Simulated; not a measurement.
Crystal: TaTi.

```
CELL_PARAMETERS angstrom
1.63288 -2.29749 0.00000
1.63288 2.29749 0.00000
0.00000 0.00000 4.68413
ATOMIC_POSITIONS crystal
Ta 0.00000 0.00000 0.00000
Ti 0.50000 0.50000 0.50000
```

The cell comes from a database or a generator and needn't be the stable form of this composition.

| Item | Value |
| --- | --- |
| Program | unnamed code |
| Task | relaxation of cell and atoms |
| Functional | PBEsol |
| Potentials or basis | all-electron LAPW, scalar-relativistic |
| Basis error allowed | 0.001 eV/atom |
| k mesh | 10 × 10 × 6 |
| Occupations | fermi-dirac, width 0.05 eV |
| Spin | no spin polarisation |

At the start: volume 17.57 Å³/atom.

Problem. Where does the relaxation end?

Solution. Over 6 steps the energy falls by 8.7 meV/atom and the volume is 17.05 Å³/atom (-3.0 %); space group Cmmm (No. 65, to 0.05 Å).

Step by step:
```csv
step,energy change (eV),largest force (eV/Å),volume (Å³)
1,0.0000,0.0000,35.15
2,-0.0166,0.0000,34.15
3,-0.0171,0.0000,34.06
4,-0.0174,0.0000,34.06
5,-0.0174,0.0000,34.09
6,-0.0174,0.0000,34.09
```

Final structure:
```xyz
2
Lattice="1.6115 -2.3040 0.0000 1.6115 2.3040 0.0000 0.0000 0.0000 4.5909" Properties=species:S:1:pos:R:3 pbc="T T T"
Ta    0.0000    0.0000    0.0000
Ti    1.6115    0.0000    2.2954
```

The PBEsol cell relaxation behind this (2 atoms in its input) took 7 min on one thread of Intel Xeon at 2.5 GHz (Skylake/Cascade Lake), with a peak memory of 0.64 GiB. Launch command: `dft run input.yaml --threads 1 --pin off --max-ram 3072MiB --backend cpu --events-out ev --progress --plain --runs-dir out`. The host was shared with other jobs. The program was a development build.
